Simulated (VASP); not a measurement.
**TaS2: single point with PBE**

TaS2, a slab with vacuum:

```xyz
3
Lattice="3.3399 0.0000 0.0000 -1.6699 2.8924 0.0000 0.0000 0.0000 20.7905" Properties=species:S:1:pos:R:3 pbc="T T T"
Ta    0.0000    0.0000   10.3952
S     0.0000    1.9283    8.8314
S     0.0000    1.9283   11.9591
```

```json
{
 "Program": "VASP 6.6.1",
 "Task": "single point",
 "Functional": "PBE",
 "Potentials or basis": "VASP PAW PBE potentials, release 64 (Ta_pv, S)",
 "Cutoff": "520 eV",
 "k mesh": "12 × 12 × 1",
 "Occupations": "gaussian, width 0.05 eV",
 "Spin": "spin-orbit coupling, no magnetisation"
}
```

| Property | Result |
| --- | --- |
| Largest force | 0.014 eV/Å |
| Valence electrons inside the program's atomic spheres | Ta 8.79; S 3.73 |
| Work function of the upper face | 5.90 eV |
| Work function of the lower face | 5.90 eV |

Forces in eV/Å, atoms in the order of the input:
```
Ta   0.000  0.000  0.000
S    0.000  0.000  0.014
S    0.000  0.000 -0.014
```

It took 14 min on 1 thread of Intel(R) Xeon(R) Platinum 8559C (Emerald Rapids), with other jobs on the host, peak memory 1.1 GiB.
